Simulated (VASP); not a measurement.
# H4C (I-43m) in VASP: single point with PBE+D3(BJ)

Aim: the single point of H4C with PBE+D3(BJ).

All numbers are computed with VASP 6.6.1; they aren't measurements. Logs are shortened: lines on timing, memory, paths and dates and some standing lists are left out, and cuts for length are marked.

### 1 Starting point

It takes space group I-43m (No. 217, cubic). Conventional cell: a = 4.958 Å, b = 4.958 Å, c = 4.958 Å, α = 90.00°, β = 90.00°, γ = 90.00°. H (site symmetry 3m) is surrounded by 1 C at 1.09 Å. C (site symmetry -43m) is surrounded by 4 H at 1.09 Å.

The cell comes from a database or a generator and needn't be the stable form of this composition.

### 2 Single point, PBE+D3(BJ)

INCAR reads:

```
PREC = Accurate
ENCUT = 520
EDIFF = 1E-6
ISMEAR = 0
SIGMA = 0.05
LREAL = F
LASPH = T
NELM = 80
ALGO = Normal
ISIF = 2
LWAVE = F
LCHARG = F
GGA = PE
IVDW = 12
NBANDS = 12
```

KPOINTS reads:

```
regular mesh
0
Gamma
  6 6 6
```

POSCAR reads:

```
H4C
1.0
   -2.4789246809      2.4789246809      2.4789246809
    2.4789246809     -2.4789246809      2.4789246809
    2.4789246809      2.4789246809     -2.4789246809
H C
4 1
Direct
    0.0000000000      0.0000000000      0.7463128700
    0.7463128700      0.0000000000      0.0000000000
    0.0000000000      0.7463128700      0.0000000000
    0.2536871300      0.2536871300      0.2536871300
    0.0000000000      0.0000000000      0.0000000000
```

Potentials or basis: VASP PAW PBE potentials, release 64 (H, C).

Started as:

```
> cat potpaw_PBE.64/H/POTCAR potpaw_PBE.64/C/POTCAR > POTCAR
> mpirun -np 1 vasp_std > vasp.out
```

OUTCAR:

```text
PREC = Accurate
   ENCUT = 520
   EDIFF = 1E-6
   ISMEAR = 0
   LREAL = F
   LASPH = T
   NELM = 80
   ISIF = 2
   GGA = PE
   IVDW = 12
 IVDW          = 12

 ion  position               nearest neighbor table
   1  0.000  0.000  0.746-   5 1.09
   2  0.746  0.000  0.000-   5 1.09
   3  0.000  0.746  0.000-   5 1.09
   4  0.254  0.254  0.254-   5 1.09
   5  0.000  0.000  0.000-   1 1.09   2 1.09   3 1.09   4 1.09

  LATTYP: Found a body centered cubic cell.
 ALAT       =     4.9578493618

  Lattice vectors:

 A1 = (  -2.4789246809,   2.4789246809,   2.4789246809)
 A2 = (   2.4789246809,  -2.4789246809,   2.4789246809)
 A3 = (   2.4789246809,   2.4789246809,  -2.4789246809)

Analysis of symmetry for initial positions (statically):
=====================================================================
 Subroutine PRICEL returns:
 Original cell was already a primitive cell.

 Routine SETGRP: Setting up the symmetry group for a
 body centered cubic supercell.

 Subroutine GETGRP returns: Found 24 space group operations
 (whereof 24 operations were pure point group operations)
 out of a pool of 48 trial point group operations.

The static configuration has the point symmetry T_d .

Analysis of symmetry for dynamics (positions and initial velocities):
=====================================================================
 Subroutine PRICEL returns:
 Original cell was already a primitive cell.

 Routine SETGRP: Setting up the symmetry group for a
 body centered cubic supercell.

 Subroutine GETGRP returns: Found 24 space group operations
 (whereof 24 operations were pure point group operations)
 out of a pool of 48 trial point group operations.

The dynamic configuration has the point symmetry T_d .

 Subroutine INISYM returns: Found 24 space group operations
 (whereof 24 operations are pure point group operations),
 and found     1 'primitive' translations

----------------------------------------------------------------------------------------

                                     Primitive cell

  volume of cell :      60.9326

  direct lattice vectors                    reciprocal lattice vectors
    -2.478924681  2.478924681  2.478924681     0.000000000  0.201700360  0.201700360
     2.478924681 -2.478924681  2.478924681     0.201700360  0.000000000  0.201700360
     2.478924681  2.478924681 -2.478924681     0.201700360  0.201700360  0.000000000

  length of vectors
     4.293623495  4.293623495  4.293623495     0.285247384  0.285247384  0.285247384

  position of ions in fractional coordinates (direct lattice)
     0.000000000  0.000000000  0.746312870
     0.746312870  0.000000000  0.000000000
     0.000000000  0.746312870  0.000000000
     0.253687130  0.253687130  0.253687130
     0.000000000  0.000000000  0.000000000

  ion indices of the primitive-cell ions
   primitive index   ion index
                 1           1
                 2           2
                 3           3
                 4           4
                 5           5

----------------------------------------------------------------------------------------

 KPOINTS: regular mesh

Automatic generation of k-mesh.
 Grid dimensions read from file:
 generate k-points for:    6    6    6

 Generating k-lattice:

  Cartesian coordinates                     Fractional coordinates (reciprocal lattice)
     0.000000000  0.033616727  0.033616727     0.166666667  0.000000000  0.000000000
     0.033616727  0.000000000  0.033616727     0.000000000  0.166666667  0.000000000
     0.033616727  0.033616727  0.000000000     0.000000000  0.000000000  0.166666667

  Length of vectors
     0.047541231  0.047541231  0.047541231

  Shift w.r.t. Gamma in fractional coordinates (k-lattice)
     0.000000000  0.000000000  0.000000000

 Subroutine IBZKPT returns following result:
 ===========================================

 Found     16 irreducible k-points:

 Following reciprocal coordinates:
            Coordinates               Weight
  0.000000  0.000000  0.000000      1.000000
  0.166667  0.000000  0.000000     12.000000
  0.333333  0.000000  0.000000     12.000000
  0.500000  0.000000  0.000000      6.000000
  0.166667  0.166667  0.000000     24.000000
  0.333333  0.166667  0.000000     48.000000
[... 8 lines left out ...]
  0.500000  0.500000  0.333333     12.000000
  0.500000  0.500000  0.500000      1.000000
   k-points           NKPTS =     16   k-points in BZ     NKDIM =     16   number of bands    NBANDS=     12
   number of dos      NEDOS =    301   number of ions     NIONS =      5
   total plane-waves  NPLWV =  32768
   dimension x,y,z NGX =    32 NGY =   32 NGZ =   32
   dimension x,y,z NGXF=    64 NGYF=   64 NGZF=   64
   ions per type =               4   1
   NGX,Y,Z   is equivalent  to a cutoff of  12.39, 12.39, 12.39 a.u.
   NGXF,Y,Z  is equivalent  to a cutoff of  24.78, 24.78, 24.78 a.u.
 SYSTEM =  unknown system
   PREC   = accura    normal or accurate (medium, high low for compatibility)
   ISTART =      0    job   : 0-new  1-cont  2-samecut
   ICHARG =      2    charge: 1-file 2-atom 10-const
   ISPIN  =      1    spin polarized calculation?
   LNONCOLLINEAR =      F non collinear calculations
   LSORBIT =      F    spin-orbit coupling
   LASPH  =      T    aspherical Exc in radial PAW
   ENCUT  =  520.0 eV  38.22 Ry    6.18 a.u.   7.98  7.98  7.98*2*pi/ulx,y,z
   NELM   =     80;   NELMIN=  2; NELMDL= -5     # of ELM steps
   EDIFF  = 0.1E-05   stopping-criterion for ELM
   LREAL  =      F    real-space projection
   EDIFFG = 0.1E-04   stopping-criterion for IOM
   NSW    =      0    number of steps for IOM
   IBRION =     -1    ionic relax: 0-MD 1-quasi-New 2-CG
   NFREE  =      0    steps in history (QN), initial steepest desc. (CG)
   ISIF   =      2    stress and relaxation
   ISYM   =      2    0-nonsym 1-usesym 2-fastsym
   POTIM  = 0.5000    time-step for ionic-motion
   TEBEG  =    0.0;   TEEND  =   0.0 temperature during run
   PSTRESS=    0.0 pullay stress
   NELECT =       8.0000    total number of electrons
   NUPDOWN=      -1.0000    fix difference up-down
   EMIN   =  10.00;   EMAX   =-10.00  energy-range for DOS
   EFERMI =   0.00;   METHOD = LEGACY
   ISMEAR =     0;   SIGMA  =   0.05  broadening in eV -4-tet -1-fermi 0-gaus
   EFERMI_NEDOS =   21; number of points for ismear=-14 and -15
   IALGO  =     38    algorithm
   IMIX   =      4    mixing-type and parameters
     AMIX     =   0.40;   BMIX     =  1.00
     AMIX_MAG =   1.60;   BMIX_MAG =  1.00
  volume/ion in A,a.u.               =      12.19        82.24
  Fermi-wavevector in a.u.,A,eV,Ry     =   0.832060  1.572366  9.419646  0.692324
  Thomas-Fermi vector in A             =   1.945052
   LORBIT       =      0    0 simple, 1 ext, 2 COOP (PROOUT), +10 PAW based schemes
   GGA     = PE    functional components
   LHFCALC =     F    Hartree Fock is set to
   AEXX    =    0.0000 exact exchange contribution
   IVDW    =    12    specifies the selected vdW correction
   LEPSILON=     F    determine dielectric tensor
   LRPA    =     F    only Hartree local field effects (RPA)
 non-spin polarized calculation
 Gauss-broadening in eV      SIGMA  =   0.05
  energy-cutoff  :      520.00
  volume of cell :       60.93
 maximum number of plane-waves:      1662
   NGX = 15   NGY = 15   NGZ = 15

 number of electron       7.9999999 magnetization

 Free energy of the ion-electron system (eV)
  ---------------------------------------------------
  ext. energy  EPLUGINS =         0.00000000
  ---------------------------------------------------
  free energy    TOTEN  =       -24.06935563 eV

  energy without entropy =      -24.06935563  energy(sigma->0) =      -24.06935563

 E-fermi :  -6.7392     XC(G=0):  -5.6794

 val. band max:       -7.0082076835   @ k =   0.0000   0.0000   0.0000
 cond. band min:       0.6864700062   @ k =   0.0000   0.0000   0.0000
 fundamental gap:      7.6946776897
 Fermi energy:        -6.7392483247

 k-point     1 :       0.0000    0.0000    0.0000
  band No.  band energies     occupation
      1     -15.1715      2.00000
      2      -7.0082      2.00000
      3      -7.0082      2.00000
      4      -7.0082      2.00000
      5       0.6865      0.00000
      6       5.5272      0.00000
      7       5.5272      0.00000
      8       5.5272      0.00000
      9       9.5486      0.00000
     10       9.5486      0.00000
     11      10.2183      0.00000
     12      10.2183      0.00000

 k-point     2 :       0.1667    0.0000    0.0000
  band No.  band energies     occupation
      1     -15.1202      2.00000
      2      -7.2134      2.00000
      3      -7.0743      2.00000
      4      -7.0117      2.00000
      5       1.1347      0.00000
      6       5.1282      0.00000
      7       5.2375      0.00000
      8       6.0364      0.00000
      9       8.2678      0.00000
     10       8.8662      0.00000
     11      11.2087      0.00000
     12      11.6925      0.00000

 k-point     3 :       0.3333    0.0000    0.0000
  band No.  band energies     occupation
      1     -15.0133      2.00000
      2      -7.5965      2.00000
      3      -7.2013      2.00000
      4      -7.0187      2.00000
      5       2.1200      0.00000
      6       4.4911      0.00000
      7       4.5449      0.00000
      8       7.4023      0.00000
      9       8.4071      0.00000
     10       8.6595      0.00000
     11      10.3762      0.00000
     12      11.7488      0.00000
[... 166 lines left out ...]
 k-point    15 :       0.5000    0.5000    0.3333
  band No.  band energies     occupation
      1     -14.8486      2.00000
      2      -7.6148      2.00000
      3      -7.4874      2.00000
      4      -7.4311      2.00000
      5       3.9525      0.00000
      6       3.9835      0.00000
      7       5.8435      0.00000
      8       6.0259      0.00000
      9       7.2997      0.00000
     10       8.7091      0.00000
     11       9.7281      0.00000
     12      10.2515      0.00000

 k-point    16 :       0.5000    0.5000    0.5000
  band No.  band energies     occupation
      1     -14.8111      2.00000
      2      -7.5579      2.00000
      3      -7.5579      2.00000
      4      -7.5579      2.00000
      5       3.8848      0.00000
      6       3.8848      0.00000
      7       6.7815      0.00000
      8       6.7815      0.00000
      9       6.7815      0.00000
     10       9.4873      0.00000
     11       9.5605      0.00000
     12       9.5605      0.00000

------------------------ aborting loop because EDIFF is reached ----------------------------------------

 Edisp (eV)   -0.12612

 E8    (eV) :    -0.0249

  FORCE on cell =-STRESS in cart. coord.  units (eV):
  Direction    XX          YY          ZZ          XY          YZ          ZX
  --------------------------------------------------------------------------------------
  -------------------------------------------------------------------------------------
  Total       0.15586     0.15586     0.15586     0.00000    -0.00000    -0.00000
  in kB       4.09819     4.09819     4.09819     0.00000    -0.00000    -0.00000
  external pressure =        4.10 kB  Pullay stress =        0.00 kB

 VOLUME and BASIS-vectors are now :
 -----------------------------------------------------------------------------
  energy-cutoff  :      520.00
  volume of cell :       60.93
      direct lattice vectors                 reciprocal lattice vectors
    -2.478924681  2.478924681  2.478924681     0.000000000  0.201700360  0.201700360
     2.478924681 -2.478924681  2.478924681     0.201700360  0.000000000  0.201700360
     2.478924681  2.478924681 -2.478924681     0.201700360  0.201700360  0.000000000

 POSITION                                       TOTAL-FORCE (eV/Angst)
 -----------------------------------------------------------------------------------
      1.85005      1.85005     -1.85005        -0.138507     -0.138507      0.138507
     -1.85005      1.85005      1.85005         0.138507     -0.138507     -0.138507
      1.85005     -1.85005      1.85005        -0.138507      0.138507     -0.138507
      0.62887      0.62887      0.62887         0.138507      0.138507      0.138507
      0.00000      0.00000      0.00000         0.000000     -0.000000      0.000000
 -----------------------------------------------------------------------------------
    total drift:                               -0.000000     -0.000000     -0.000000

  FREE ENERGIE OF THE ION-ELECTRON SYSTEM (eV)
  ---------------------------------------------------
  free  energy   TOTEN  =       -24.1954801081 eV

  energy  without entropy=      -24.1954801081  energy(sigma->0) =      -24.19548011
```

It took 6.3 s on 1 thread of Intel Xeon Platinum 8488C (Sapphire Rapids), shared host; peak memory 0.17 GiB.

Results:

| Quantity | Value |
| --- | --- |
| Free energy | -24.1955 eV |
| Pressure | 0.4 GPa |
| Largest force | 0.240 eV/Å |
| Band gap on the k mesh | 7.69 eV, direct |
| Dispersion energy per atom | -0.025 eV |

Forces in eV/Å, atoms in the order of the input:
```
H   -0.139 -0.139  0.139
H    0.139 -0.139 -0.139
H   -0.139  0.139 -0.139
H    0.139  0.139  0.139
C    0.000  0.000  0.000
```
